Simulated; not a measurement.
**GaP: how well frozen cores do**

Does the method matter for GaP? The same cell, functional and mesh are run with full-potential LAPW, PAW on the default files and all-electron PAW on datasets made for the crystal.

Method: DFT LDA, scalar-relativistic.

**Experimental background.**

“Stacking defects in GaP nanowires: Electronic structure and optical properties”, 2018, arxiv:1810.01194 quotes, for a bulk crystal of GaP at 10 K: band gap 2.34 eV (indirect).

How close the calculation comes is told below.

## (1) Starting point

The structure is cubic, space group F-43m (No. 216). Conventional cell: a = 5.451 Å, b = 5.451 Å, c = 5.451 Å, α = 90.00°, β = 90.00°, γ = 90.00°. Around Ga (site symmetry -43m) lie 4 P at 2.36 Å. P (site symmetry -43m) is surrounded by 4 Ga at 2.36 Å.

Coordinates:

```
CELL_PARAMETERS angstrom
0.00000 2.72525 2.72525
2.72525 0.00000 2.72525
2.72525 2.72525 0.00000
ATOMIC_POSITIONS crystal
Ga 0.00000 0.00000 0.00000
P 0.75000 0.75000 0.75000
```

Structure: COD 9008846, as refined from experiment and not relaxed.

Atoms are numbered in the order of the input: Ga1, P2.

## (2) Full-potential LAPW

File input.yaml:

```yaml
crystal:
  lattice:
    - [0.0, 2.72525, 2.72525]
    - [2.72525, 0.0, 2.72525]
    - [2.72525, 2.72525, 0.0]
  atoms:
    - { symbol: Ga, position: [0.0, 0.0, 0.0] }
    - { symbol: P, position: [0.75, 0.75, 0.75] }
kpoints:
  mp_grid: { grid: [10, 10, 10] }
  band_path:
    path:
      - [0.0, 0.0, 0.0]
      - [-0.5, -0.5, 0.0]
      - [-0.375, -0.375, 0.25]
      - [-0.375, 0.0, 0.375]
      - [0.0, 0.0, 0.0]
      - [0.0, 0.0, 0.5]
      - [-0.5, -0.25, 0.25]
      - [-0.5, -0.5, 0.0]
    npoints: 14
scf:
  occupations: { method: fermi_dirac, width: 0.05 }
hamiltonian:
  xc: lda
  pseudopotentials: { kind: all_electron, lapw: { basis_error: 0.0005 } }
output:
  forces: true
  stress: true
  eigenvalues: true
  populations: true
  dos: { projected: true, de: 0.2, e_range: [-14, 8] }
```

Started as:

```
dft run input.yaml --threads 1 --pin off --max-ram 3072MiB --backend cpu --events-out ev --progress --plain --runs-dir out
```

What it wrote:

```text
Ga: projections on atomic orbitals take those of the free atom 1s2 2s2 2p6 3s2 3p6 3d10 4s2 4p1, of charge +0.00 (hamiltonian.pseudopotentials.projection_atoms)
P: projections on atomic orbitals take those of the free atom 1s2 2s2 2p6 3s2 3p3, of charge +0.00 (hamiltonian.pseudopotentials.projection_atoms)
LAPW: plane waves up to 8.929 Å⁻¹, error target 5.0e-4 eV per atom; small_component_spin mean_spin; P in spheres of 1.065 Å, 13 of its electrons in bands, Dirac shells []; Ga in spheres of 1.295 Å, 21 of its electrons in bands, Dirac shells []
Engine: dft
Pseudopotentials: kind: all_electron
Pseudopotential: Ga, LAPW, valence charge 21, Koelling and Harmon's equation, gaussian nucleus
Pseudopotential: P, LAPW, valence charge 13, Koelling and Harmon's equation, gaussian nucleus
Functional definition: SPW92
  exchange = slater_x
  correlation = pw_c
Crystal: 2 atoms, lattice volume = 40.481 Å³
Basis set: ecut = 303.7485047512324 eV, 531 PW (Γ), exchange–correlation at level 2
Bands: 21, of which v1, the nominal top of the filled ones, is band 17 counted from 1 (16 counted from 0)
Symmetry: 24 space group operations
Space group: F-43m (ITA 216), of the structure as read, at distance tolerance 3.4e-5 Å
k-points: 47 of 1000 (time reversal used)
Non-local potential: Ga, projectors of the file, none
Non-local potential: P, projectors of the file, none
Initial density: superposition of atomic densities (chi_scale 0.1, normalization cell, long waves kept (reshape's long-wave potential 0.00 eV rms))
Initial wavefunctions: plane waves of lowest kinetic energy (no species holds an atomic orbital)
Functional: x = slater, c = lda
iter 1 solved again at ethr=2.29e-3 eV; its pass at ethr=1.00e-1 eV (dr2=7.77e-1 eV) is discarded
SCF iter   1: F=—  HF=-62104.377772 eV  |F-HF|=—  |Δ(HF+E_count)|=         —  Δρ=3.80e-2  dr2=7.79e-1  ethr=2.29e-3  ⟨swp⟩=2.0  Hψ=6752  notcnv=0
preconditioner: auto → none  [insulator: Δε(μ)=1.910 eV  Ē_g=15.017 eV  σ=0.050 eV  W_gap=1.00  n_scr=14 (ndim 8)  ℏωp=24.8 eV  f_vac=0.017  D(μ)=0.00/eV (n_scr^D=0)  ε∞_Penn≈3.7]
iter 2 solved again at ethr=2.24e-4 eV; its pass at ethr=2.29e-3 eV (dr2=7.62e-2 eV) is discarded
SCF iter   2: F=—  HF=-62104.111516 eV  |F-HF|=—  |Δ(HF+E_count)|=   2.66e-1  Δρ=1.49e-2  dr2=7.61e-2  ethr=2.24e-4  ⟨swp⟩=2.0  Hψ=5121  notcnv=0
SCF iter   3: F=—  HF=-62104.077461 eV  |F-HF|=—  |Δ(HF+E_count)|=   3.41e-2  Δρ=6.64e-3  dr2=1.37e-2  ethr=2.24e-4  ⟨swp⟩=2.0  Hψ=2897  notcnv=0
SCF iter   4: F=—  HF=-62104.070884 eV  |F-HF|=—  |Δ(HF+E_count)|=         —  Δρ=2.56e-3  dr2=2.73e-3  ethr=4.02e-5  ⟨swp⟩=2.0  Hψ=2709  notcnv=0
the basis was enlarged: its passes take 1.5 MiB over the memory plan, 1 of 1 planned eigensolver slots
SCF iter   5: F=—  HF=-62104.069552 eV  |F-HF|=—  |Δ(HF+E_count)|=   1.33e-3  Δρ=4.61e-4  dr2=6.72e-5  ethr=8.04e-6  ⟨swp⟩=2.0  Hψ=2709  notcnv=0
SCF iter   6: F=—  HF=-62104.069529 eV  |F-HF|=—  |Δ(HF+E_count)|=   2.29e-5  Δρ=5.02e-5  dr2=6.77e-7  ethr=1.98e-7  ⟨swp⟩=2.1  Hψ=2715  notcnv=0
SCF iter   7: F=-62104.069529 eV  HF=-62104.069529 eV  |F-HF|=6.84e-10  |Δ(HF+E_count)|=   3.64e-8  Δρ=2.89e-6  dr2=2.82e-9  ethr=1.99e-9  ⟨swp⟩=2.4  Hψ=2739  notcnv=0
SCF 1 converged in 7 iterations: F = -62104.069529 eV  dr2 = 2.82e-9
NSCF: frozen V_eff on 99 k-points
SCF converged after 7 iterations
Free energy (F): -62104.069529 eV
Harris-Foulkes:  -62104.069529 eV  (|F-HF|=6.84e-10)
Internal energy: -62104.069529 eV  (E = F + TS)
E sigma→0 (E₀):  -62104.069529 eV
Entropy (-TS):   -0.000000 eV (-0.000 meV/atom)
Fermi energy:    8.995955 eV
--- Per-component energies (eV) ---
  E_band       = -1795.728799
  E_kinetic    = 63144.827119
  E_xc         = -2583.477161
  E_electrostatic = -122665.419487  (all electrons and nuclei)
  E_smearing   = -0.000000  (= −TS)
  E_closure    = 0.000000  (closes the sum)
  E_atoms      = -62093.643931  (free atoms, spherical and without spin; not in F)
  Σ components = -62104.069529   (vs F -62104.069529, Δ=0.00e0)
  Basis errors (estimates in eV, not in F): energy 2.2e-4 per atom: plane waves 2.0e-4 (1.2e-4 summed), levels above the bands 9.6e-60, relativity 3.2e-9, radial functions 1.5e-5, core shells 1.2e-10; eigenvalues (radial functions only) 4.5e-7; not estimated: angular momenta, meshes, grids; target (lapw.basis_error) 5.0e-4; muffin-tin radii P 1.065 Å, Ga 1.295 Å
--- Forces (eV/Å), atoms counted from 1 ---
  atom   1  Ga     0.00000000    -0.00000000     0.00000000
  atom   2  P     -0.00000000     0.00000000    -0.00000000
  max |Σ_I F_I| component: 1.16e-17 eV/Å
--- Stress (GPa, compression-positive) ---
       -2.726225      -0.000000      -0.000000
       -0.000000      -2.726225       0.000000
       -0.000000       0.000000      -2.726225
  P = ⅓ Tr σ = -2.7262 GPa (-27.262 kbar)
--- Band table (eV; the first three rows and the last of 47) ---
  k-point 0: bands = ["-158.5491", "-134.2223", "-109.8923", "-109.8923", "-109.8923", "-85.4444", "-85.4444", "-85.4444", "-6.3737", "-6.3737", "-6.3737", "-6.2752", "-6.2752", "-4.2300", "8.2909", "8.2909", "8.2909", "9.8968", "12.0790", "12.0790", "12.0790"]
  k-point 1: bands = ["-158.5491", "-134.2223", "-109.8923", "-109.8923", "-109.8923", "-85.4444", "-85.4444", "-85.4444", "-6.3822", "-6.3707", "-6.3707", "-6.2753", "-6.2753", "-4.0997", "7.0617", "8.1336", "8.1336", "10.5089", "12.3178", "12.3178", "12.3834"]
  k-point 2: bands = ["-158.5491", "-134.2223", "-109.8923", "-109.8923", "-109.8923", "-85.4444", "-85.4444", "-85.4444", "-6.4030", "-6.3632", "-6.3632", "-6.2748", "-6.2748", "-3.7217", "5.2403", "7.7943", "7.7943", "10.4462", "12.7788", "12.7788", "13.6744"]
  k-point 46: bands = ["-158.5491", "-134.2223", "-109.8923", "-109.8923", "-109.8923", "-85.4445", "-85.4444", "-85.4444", "-6.4696", "-6.3332", "-6.3143", "-6.2927", "-6.2647", "-1.1413", "1.6225", "4.7480", "4.8795", "12.2557", "12.4261", "14.9646", "14.9846"]
--- Löwdin populations: 2 sites ---
  site symbol       q [e]
     0     Ga     30.9433
     1      P     15.0108
  spilling = 0.000997 (of n_electrons = 46.000000)
```

Wall time 22 s (1 thread of Arm Neoverse V2, shared host); peak memory 0.3 GiB.

This run gives: pressure -2.73 GPa; gap 1.44 eV, indirect from Γ to Γ–X.

At the corners of the path (eV, zero at the valence-band top):

```
point  band 14  band 15  band 16  band 17  band 18  band 19  band 20
    Γ   -12.52     0.00     0.00     0.00     1.61     3.79     3.79
    X    -9.52    -6.85    -2.71    -2.71     1.50     1.68    10.43
    U    -9.55    -6.64    -3.99    -2.28     2.04     4.68     8.11
    K    -9.55    -6.64    -3.99    -2.28     2.04     4.68     8.11
    Γ   -12.52     0.00     0.00     0.00     1.61     3.79     3.79
    L   -10.44    -6.71    -1.13    -1.13     1.50     4.63     4.63
    W    -9.42    -6.65    -3.62    -3.47     4.59     4.76     5.96
    X    -9.52    -6.85    -2.71    -2.71     1.50     1.68    10.43
```

States per cell, counted by energy window (eV from the valence-band top, on a grid of 0.20 eV):

```
from  to  total  P 3p  Ga 4p  Ga 4s  P 3s
 -10  -9   0.58  0.01   0.15   0.04  0.36
  -9  -8   0.00  0.00   0.00   0.00  0.00
  -8  -7   0.00  0.00   0.00   0.00  0.00
  -7  -6   1.04  0.47   0.09   0.41  0.06
  -6  -5   0.49  0.22   0.06   0.15  0.06
  -5  -4   0.24  0.11   0.03   0.06  0.04
  -4  -3   1.08  0.63   0.35   0.06  0.03
  -3  -2   1.46  0.92   0.46   0.05  0.03
  -2  -1   1.31  0.91   0.35   0.02  0.01
  -1   0   0.37  0.28   0.07   0.00  0.00
   0   1   0.00  0.00   0.00   0.00  0.00
   1   2   0.14  0.02   0.05   0.03  0.02
   2   3   1.46  0.36   0.41   0.35  0.18
   3   4   0.94  0.25   0.30   0.16  0.10
   4   5   1.61  0.36   0.75   0.11  0.08
   5   6   1.31  0.31   0.58   0.06  0.04
```

## (3) PAW on the default files

input.yaml: that of step 2 with these lines changed.

```diff
@@ -25,3 +25,3 @@
   xc: lda
-  pseudopotentials: { kind: all_electron, lapw: { basis_error: 0.0005 } }
+  pseudopotentials: { kind: paw }
 output:
@@ -30,3 +30,9 @@
   eigenvalues: true
+  efg: { contact_densities: true }
   populations: true
+  bader: true
   dos: { projected: true, de: 0.2, e_range: [-14, 8] }
+  write_density: true
+  write_potential: true
+  elf: true
+  volumetric_format: npy
```

Started as:

```
dft run input.yaml --threads 1 --pin off --max-ram 3072MiB --backend cpu --events-out ev --progress --plain --runs-dir out
```

What it wrote, cut to the lines that bear on the results:

```text
[...]
Pseudopotentials: kind: paw
Pseudopotential: Ga, paw, valence charge 13, recommended cutoff 420 eV (normal)
Pseudopotential: P, paw, valence charge 5, recommended cutoff 420 eV (normal)
[... 1 set-up line as earlier in the session ...]
[...]
Crystal: 2 atoms, lattice volume = 40.481 Å³
Basis set: ecut = 420 eV, 749 PW (Γ)
Bands: 13, of which v1, the nominal top of the filled ones, is band 9 counted from 1 (8 counted from 0)
[... 2 set-up lines as earlier in the session ...]
k-points: 47 of 1000 (time reversal used)
[...]
SCF iter   1: F=—  HF=-4433.762822 eV  |F-HF|=—  |Δ(HF+E_count)|=         —  Δρ=6.42e-3  dr2=1.73e-2  ethr=1.77e-3  ⟨swp⟩=6.3  Hψ=4082  notcnv=0
[...]
  P = ⅓ Tr σ = -2.7447 GPa (-27.447 kbar)
--- PAW observables at the nuclei: V_zz in 10²¹ V/m², potentials from the cell's mean, atoms counted from 1 ---
  atom   1  Ga V_zz =    +0.000000   η = 0.0000   by run symmetry: forbidden
            electrostatic potential = -4130.170776 V   contact ρ = 186466.578911 e/Å³
  atom   2  P  V_zz =    +0.000000   η = 0.0000   by run symmetry: forbidden
            electrostatic potential = -1494.674408 V   contact ρ = 15879.744484 e/Å³
--- Band table (eV; the first three rows and the last of 47) ---
  k-point 0: bands = ["-7.8413", "-7.8413", "-7.8413", "-7.7430", "-7.7430", "-5.6794", "6.8397", "6.8397", "6.8397", "8.4490", "10.6270", "10.6270", "10.6270"]
[...]
--- Löwdin populations: 2 sites ---
  site symbol       q [e]
     0     Ga     12.9945
     1      P      4.9556
  spilling = 0.002770 (of n_electrons = 18.000000)
--- Bader charges: 2 sites ---
  site symbol  charge [e]  shift [e]
     0     Ga      0.7439     0.0007
     1      P     -0.7439     0.0007
  estimated error of the sums over rays = 3.3e-4 e
```

It took 21 s on 1 thread of Arm Neoverse V2, shared host; peak memory 0.35 GiB.

This run gives: pressure -2.74 GPa; gap 1.44 eV, indirect from Γ to Γ–X.

```
atom  Bader charge (e)  basin volume (Å³)
 Ga1             +0.74              15.65
  P2             -0.74              24.83
```

The fields are shown in the conventional cell of this run's space group, carried over from its grid by interpolation.

Density in a lattice plane of the grid's cell (edges 5.45 and 5.45 Å, at 0.000 of the third edge), which holds Ga.

Ten even steps from '0' (0.02 e/Å³) to '9' (52.31 e/Å³):
```
420000000000000000000002
000000000000000000000000
000000000000000000000000
000000000000000000000000
000000000000000000000000
000000000000000000000000
000000000000000000000000
000000000000000000000000
000000000002420000000000
000000000015951000000000
000000000002420000000000
000000000000000000000000
000000000000000000000000
000000000000000000000000
000000000000000000000000
000000000000000000000000
000000000000000000000000
000000000000000000000000
420000000000000000000002
951000000000000000000015
```
Columns run along the first of these edges and rows up along the second, over one cell in 24 and 20 even steps from the bottom left corner. Atoms in the plane (fractional): Ga at (0.00, 0.00), Ga at (0.50, 0.50).

ELF in the same plane.

Ten even steps from ' ' (0.01) to '@' (0.55):
```
    ..--==++++--..              ..--++++==--..  
..::--==++##**++--..          ..--++****++==--::
====++**##@@%%##++--::......::--++##%%@@##**++==
==++**##@@@@@@%%##++==::::::==++##%%@@@@@@##**++
====**##@@@@@@@@@@##**======**##@@@@@@@@@@##**==
::::==++##%%@@@@@@##**++==++**##@@@@@@%%##++==::
....::--++##%%@@##**++======++**##@@%%##++--::..
      ..--++**##++==--::..::--==++****++--..    
        ..--++++==--..      ..--==++++--..      
        ..::======--..  @@  ..--======::..      
        ..--++++==--..      ..--==++++--..      
      ..--++****++==--::..::--==++##**++--..    
....::--++##%%@@##**++======++**##@@%%##++--::..
::::==++##%%@@@@@@##**++==++**##@@@@@@%%##++==::
====**##@@@@@@@@@@##**======**##@@@@@@@@@@##**==
==++**##@@@@@@%%##++==::::::==++##%%@@@@@@##**++
====++**##@@%%##++--::......::--++##%%@@##**++==
..::--==++****++--..          ..--++**##++==--::
    ..--==++++--..              ..--++++==--..  
@@  ..--======::..              ..::======--..  
```
Columns run along the first of these edges and rows up along the second, over one cell in 24 and 20 even steps from the bottom left corner. Atoms in the plane (fractional): Ga at (0.00, 0.00), Ga at (0.50, 0.50).

Both are smooth fields of the valence electrons: close to the nuclei they are not physical.

Maxima of ELF outside the ion cores: 0.91 on the P–Ga line, 0.9 Å from P.

## (4) All-electron PAW on datasets made for the crystal

input.yaml: that of step 3 with these lines changed.

```diff
@@ -20,3 +20,3 @@
       - [-0.5, -0.5, 0.0]
-    npoints: 14
+    npoints: 8
 scf:
@@ -25,3 +25,3 @@
   xc: lda
-  pseudopotentials: { kind: paw }
+  pseudopotentials: { kind: all_electron, datasets: crystal }
 output:
@@ -31,8 +31 @@
   efg: { contact_densities: true }
-  populations: true
-  bader: true
-  dos: { projected: true, de: 0.2, e_range: [-14, 8] }
-  write_density: true
-  write_potential: true
-  elf: true
-  volumetric_format: npy
```

Started as:

```
dft run input.yaml --threads 1 --pin off --max-ram 3072MiB --backend cpu --events-out ev --progress --plain --runs-dir out
```

What it wrote, cut to the lines that bear on the results:

```text
[...]
[... 1 set-up line as earlier in the session ...]
Pseudopotential: Ga, paw, valence charge 13, recommended cutoff 240 eV (normal), Koelling and Harmon's equation, gaussian nucleus
Pseudopotential: P, paw, valence charge 5, recommended cutoff 240 eV (normal), Koelling and Harmon's equation, gaussian nucleus
[... 1 set-up line as earlier in the session ...]
[...]
Crystal: 2 atoms, lattice volume = 40.481 Å³
Basis set: ecut = 240 eV, 331 PW (Γ)
Bands: 13, of which v1, the nominal top of the filled ones, is band 9 counted from 1 (8 counted from 0)
[... 2 set-up lines as earlier in the session ...]
k-points: 47 of 1000 (time reversal used)
[...]
SCF iter   1: F=—  HF=-62104.343339 eV  |F-HF|=—  |Δ(HF+E_count)|=         —  Δρ=4.11e-2  dr2=8.50e-1  ethr=4.39e-3  ⟨swp⟩=3.2  Hψ=3281  notcnv=0
[...]
--- Forces (eV/Å), atoms counted from 1 ---
  atom   1  Ga    -0.00000000     0.00000000     0.00000000
  atom   2  P      0.00000000     0.00000000     0.00000000
[...]
--- Stress (GPa, compression-positive) ---
       -2.727416       0.000000       0.000000
       -0.000000      -2.727416       0.000000
       -0.000000       0.000000      -2.727416
  P = ⅓ Tr σ = -2.7274 GPa (-27.274 kbar)
--- PAW observables at the nuclei: V_zz in 10²¹ V/m², potentials from the cell's mean, atoms counted from 1 ---
  atom   1  Ga V_zz =    -0.000000   η = 0.0000   by run symmetry: forbidden
            electrostatic potential = -4126.726149 V   contact ρ = 186533.099708 e/Å³
  atom   2  P  V_zz =    +0.000000   η = 0.0000   by run symmetry: forbidden
            electrostatic potential = -1491.390304 V   contact ρ = 15892.460430 e/Å³
--- Band table (eV; the first three rows and the last of 47) ---
  k-point 0: bands = ["-6.3737", "-6.3737", "-6.3737", "-6.2751", "-6.2751", "-4.2300", "8.2909", "8.2909", "8.2909", "9.8968", "12.0790"]
[...]
```

Run time: 10 s. Hardware: 1 thread of Arm Neoverse V2, shared host; peak memory 0.39 GiB.

Read from it: pressure -2.73 GPa; gap 1.44 eV, indirect from Γ to Γ–X.

```
atom  contact density (e/Å³)
 Ga1                186533.1
  P2                15892.46
```

## (5) Comparison

Highest filled and lowest empty level at the labelled points (eV from each run's valence-band top):

```
point  LAPW top  LAPW bottom  PAW top  PAW bottom  crystal datasets top  crystal datasets bottom
    Γ      0.00         1.61     0.00        1.61                  0.00                     1.61
    X     -2.71         1.50    -2.71        1.50                 -2.71                     1.50
    U     -2.28         2.04    -2.28        2.04                 -2.28                     2.04
    K     -2.28         2.04    -2.28        2.04                 -2.28                     2.04
    Γ      0.00         1.61     0.00        1.61                  0.00                     1.61
    L     -1.13         1.50    -1.13        1.50                 -1.13                     1.50
    W     -3.47         4.59    -3.47        4.59                 -3.47                     4.59
    X     -2.71         1.50    -2.71        1.50                 -2.71                     1.50
```

```
          method  pressure (GPa)  gap (eV)  SCF cycles, all passes
            LAPW           -2.73      1.44                       7
             PAW           -2.74      1.44                       6
crystal datasets           -2.73      1.44                       8
```

## (6) Results

```
           quantity                                              value
           pressure  LAPW -2.73, PAW -2.74, crystal datasets -2.73 GPa
         gap (LAPW)                    1.44 eV, indirect from Γ to Γ–X
Bader charges (PAW)                              Ga1 +0.74, P2 -0.74 e
  highest ELF (PAW)                                0.91, 0.91 Å from P
```

**Reading.** The pressure of -2.7 GPa pushes the cell to shrink, with the atoms held in place. A gap opens: 1.44 eV, indirect from Γ to Γ–X. It is the Kohn-Sham gap of a semilocal functional, which mostly lies below the gap found in experiment. A measured gap of GaP is 2.34 eV (indirect; 10 K; quoted in “Stacking defects in GaP nanowires: Electronic structure and optical properties”, 2018, arxiv:1810.01194); the calculated 1.44 eV misses it by -38.5 %. Semilocal functionals fall short of gaps. The calculation has no temperature and no excitons, and leaves out spin-orbit coupling. The top eV of the valence band is mostly P 3p (76 % of the projected weight). The projection holds only the free atom's occupied shells (Ga 4s, Ga 4p, P 3s, P 3p in this range). PAW lies -0.02 GPa from LAPW in pressure and less than 0.01 eV in the gap.
